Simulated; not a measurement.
## Field gradients against strain in CdTe

```
CELL_PARAMETERS angstrom
4.63327 0.00000 0.00000
-2.31663 4.01253 0.00000
0.00000 0.00000 7.60243
ATOMIC_POSITIONS crystal
Cd 0.33333 0.66667 0.00036
Cd 0.66667 0.33333 0.50036
Te 0.33333 0.66667 0.37464
Te 0.66667 0.33333 0.87464
```

Atoms are numbered in the order listed.

Structure from Materials Project entry mp-12779 (possibly hypothetical), not relaxed further.

Theory: DFT, PBE, all-electron PAW with datasets made for the crystal, scalar-relativistic.

Sampling and basis: a Γ-centred 8×8×4 k mesh, Fermi–Dirac smearing of 0.01 eV, cutoff 240 eV (chosen by the program for this cell), no spin polarisation.

The cell is scaled evenly. Fractional coordinates are held (clamped ions).

The columns are Cartesian components of the electric field gradient at the nuclei, in 10²¹ V/m².

No spin–orbit coupling: at heavy atoms the gradients can be off by tens of per cent for that reason.

Only quantities that a quadratic follows smoothly over the whole series are listed; rougher ones are left out.

```tsv
ln(V/Vcell)	Vzz at Te3
-0.0619	0.90
-0.0202	0.84
-0.0101	0.82
0.0000	0.81
0.0100	0.80
0.0198	0.78
0.0392	0.76
0.0583	0.73
```

Fit the series and give the gradient–strain slopes.

Least-squares fits y = p0 + p1 x + p2 x² to the rows give Vzz at Te3: p1 = -1.39, p2 = 0.86. The slopes p1 are in 10²¹ V/m² per unit strain, for clamped ions.

One run, at ln(V/Vcell) = -0.0408, is withheld. Predict its row.

The fits give 0.87; the run gave 0.87.

Run times: 9 timed runs behind this (inputs of 4 atoms) needed 13 to 47 s of wall time each (median 25 s), on one thread of various Arm Neoverse and Intel Xeon processors. Launch command: `dft run input.yaml --threads 1 --pin off --max-ram 4096MiB --backend cpu --events-out ev --progress --plain --runs-dir out`. The hosts were shared with other jobs. The program was a development build.
